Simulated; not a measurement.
Fe2B, 6 atoms in the cell. The structure is tetragonal, space group I4/mcm (No. 140). Conventional cell: a = 5.099 Å, b = 5.099 Å, c = 4.240 Å, α = 90.00°, β = 90.00°, γ = 90.00°. Fe (site symmetry m2m) is surrounded by 4 B at 2.18 Å and 3 Fe at 2.41 to 2.43 Å. Around B (site symmetry 422) lie 2 B at 2.12 Å and 8 Fe at 2.18 Å. 

| Quantity | Value |
| --- | --- |
| Program | unnamed code |
| Task | relaxation of cell and atoms |
| Functional | PBEsol |
| Potentials or basis | built-in PAW |
| Cutoff | 420 eV (not typed: the program's choice for these potentials) |
| k mesh | 8 × 8 × 8 |
| Occupations | fermi-dirac, width 0.05 eV |
| Spin | collinear spin, ferromagnetic start |
| Starting moments | [3.0, 3.0, 3.0, 3.0, 0.0, 0.0] μB |
| Target pressure | 30 GPa |
| Target pressure (GPa) | 30 |

Potentials or basis: built-in PAW.

Run with:

```sh
$ dft run input.yaml --threads 2 --pin off --max-ram 5632MiB --backend cpu --events-out ev --progress --plain --runs-dir out
```

Hardware: 2 threads of Arm Neoverse V1, on a shared host.

Question: How long does it take, and how much memory?

Answer: Run time: 110 s on 2 threads of Arm Neoverse V1, with other jobs on the host, peak memory 0.54 GiB. Counts: scf iterations 72, plane waves 915, k points 59, bands 50, ion steps 8.
